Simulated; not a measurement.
## Calculated ²⁰¹Hg nuclear quadrupole resonance for HgTe

Cell: a computed structure from the Materials Project (it need not be an observed phase), atoms as given.

Space group P3_121 (No. 152); a = 4.6554, c = 10.4232 Å, γ = 120.00°.

| site | Wyckoff | site symmetry | x | y | z |
| --- | --- | --- | --- | --- | --- |
| Hg | 3a | .2. | 0.3161 | 0.3161 | 0.0000 |
| Te | 3b | .2. | 0.4856 | 0.4856 | 0.5000 |

One atom of each set is listed.

Method: Kohn–Sham DFT, r2SCAN, plane waves and PAW, scalar-relativistic, 500 eV cutoff, Γ-centred 8×8×4 k-points, Fermi–Dirac smearing 0.01 eV.

²⁰¹Hg: I = 3/2, Q = 387.0 mb (year-2017 value). Static lattice, zero field.

(1) At which frequencies do the ²⁰¹Hg NQR lines lie?

## Answers

(1) For I = 3/2 there is one line, ν = (|C_Q|/2)(1 + η²/3)^½.

```json
{"site": "Hg", "atoms": "3", "V_zz (10²¹ V/m²)": "-48.2", "C_Q (MHz)": "-451", "η": "0.08", "line frequencies (MHz)": "225.9"}
```

At Hg V_zz points along the line of its two bonds (within 1°).

Spin–orbit coupling is left out, which by the program's warning shifts gradients at and beside heavy atoms such as Hg by some per cent, and by up to a factor of two.

Timing: the run behind this (6 atoms in its input) took 1.7 min (wall time) on one thread of Arm Neoverse V2, with a peak memory of 0.96 GiB. Launch command: `dft run input.yaml --threads 1 --pin off --max-ram 3072MiB --backend cpu --events-out ev --progress --plain --runs-dir out`. The host was shared with other jobs. The program was a development build.
